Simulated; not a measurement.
## Sr2MnO4 at several levels of theory

One geometry, relaxed with PBE, and single points on it; plane waves with PAW potentials, scalar-relativistic unless the row names spin-orbit coupling. Collinear spin, ending at 3.0 μB a primitive cell. +U rows take U_eff Mn 3.90 eV on the d shells. Meshes are on the primitive cell of 7 atoms. Gaps are the least over mesh and band path; pressure is positive in compression. Smearing is Gaussian, 0.10 eV.

```cif
data_structure
_symmetry_space_group_name_H-M 'I4/mmm'
_symmetry_Int_Tables_number 139
_cell_length_a 3.8299
_cell_length_b 3.8299
_cell_length_c 12.5250
_cell_angle_alpha 90.000
_cell_angle_beta 90.000
_cell_angle_gamma 90.000
_cell_volume 183.72
loop_
_atom_site_label
_atom_site_type_symbol
_atom_site_symmetry_multiplicity
_atom_site_Wyckoff_symbol
_atom_site_fract_x
_atom_site_fract_y
_atom_site_fract_z
_atom_site_occupancy
Sr1 Sr 4 e 0.00000 0.00000 0.35639 1
Mn1 Mn 2 a 0.00000 0.00000 0.00000 1
O1 O 4 c 0.00000 0.50000 0.00000 1
O2 O 4 e 0.00000 0.00000 0.15529 1
```

| level | cutoff (eV) | k mesh | gap (eV) | pressure (GPa) | largest moment (μB) | rough cost with bands (core-min) |
| --- | --- | --- | --- | --- | --- | --- |
| PBE | 420 | 14×14×14 | 0 | 0.0 | 2.36 | 8 |

Q: What do PBE+U, PBEsol give on the same cell?

A:
| level | cutoff (eV) | k mesh | gap (eV) | pressure (GPa) | largest moment (μB) | rough cost with bands (core-min) |
| --- | --- | --- | --- | --- | --- | --- |
| PBE+U | 420 | 14×14×14 | 0 | 1.8 | 2.69 | 10 |
| PBEsol | 420 | 14×14×14 | 0 | -5.8 | 2.36 | 9 |

The state reached may not be the lowest one. The cell holds one magnetic atom, so it can only be ferromagnetic; an antiferromagnetic order may lie lower.

Hardware used for the timed runs behind this: 2 threads of Arm Neoverse V2. The hosts were shared, and the program was a development build.
